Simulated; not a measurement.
**NaCrO2 (R-3m): the volume from the results**

The reference geometry is a structure from the Materials Project; nothing is relaxed.

Functional, mesh and filling: PBE, 11×11×11 k mesh, Fermi–Dirac smearing of 0.05 eV. PAW means the program on its default frozen-core files. Site moments are integrated in spheres about the atoms.

The input and its command:

```yaml
crystal:
  lattice:
    - [1.4954021916, 0.8633708578, 5.2541103959]
    - [-1.4954021916, 0.8633708578, 5.2541103959]
    - [0.0, -1.7267417157, 5.2541103959]
  atoms:
    - { symbol: Na, position: [0.5, 0.5, 0.5] }
    - { symbol: Cr, position: [0.0, 0.0, 0.0], spin: 3.0 }
    - { symbol: O, position: [0.26719628, 0.26719628, 0.26719628] }
    - { symbol: O, position: [0.73280372, 0.73280372, 0.73280372] }
magnetization:
  spin_polarized: true
kpoints:
  mp_grid: { grid: [11, 11, 11] }
scf:
  occupations: { method: fermi_dirac, width: 0.05 }
hamiltonian:
  xc: pbe
  pseudopotentials: { kind: paw }
output:
  forces: true
  stress: true
  eigenvalues: true
  populations: true
```

Command: `dft run input.yaml --threads 2 --pin off --max-ram 6144MiB --backend cpu --events-out ev --progress --plain --runs-dir out`

The cell is scaled evenly, and every run starts from the same moments. Some of the runs:

```
V/V₀  cell moment (μB)  largest site moment (μB)  F − F(V₀) (meV/atom)
0.85              3.00                      2.28                   206
0.95              3.00                      2.38                    29
1.05              3.00                      2.47                    -1
```

Question: Another run of the series gave cell moment (μB) = 3.00, largest site moment (μB) = 2.23, F − F(V₀) (meV/atom) = 381. At which V/V₀ was it made?
A. 1.1
B. 0.9
C. 0.8
D. 0.72
E. 1.18

Answer: C. V/V₀ = 0.8.

Question: Another run of the series gave cell moment (μB) = 3.00, largest site moment (μB) = 2.58, F − F(V₀) (meV/atom) = 84. At which V/V₀ was it made?
A. 0.9
B. 0.8
C. 1.18
D. 0.72
E. 1.1

Answer: C. V/V₀ = 1.18.

The whole series:

```csv
V/V₀,cell moment (μB),largest site moment (μB),F − F(V₀) (meV/atom)
0.72,2.98,2.12,844
0.8,3.00,2.23,381
0.85,3.00,2.28,206
0.9,3.00,2.33,94
0.95,3.00,2.38,29
1,3.00,2.43,0
1.05,3.00,2.47,-1
1.1,3.00,2.51,19
1.18,3.00,2.58,84
```

Under strong compression frozen cores are worth checking against an all-electron run. These are results for the start and cell typed. The real compound can order otherwise, in a larger cell, or not at all, since semilocal functionals without spin fluctuations often overstate magnetism; near a collapse of the moment, mesh and smearing move it by tens of per cent.

Time and hardware: 9 timed runs behind this (inputs of 4 atoms) needed 9.4 to 13 s of wall time each (median 10 s), on 2 threads of Arm Neoverse V1. The hosts were shared, and the program was a development build.
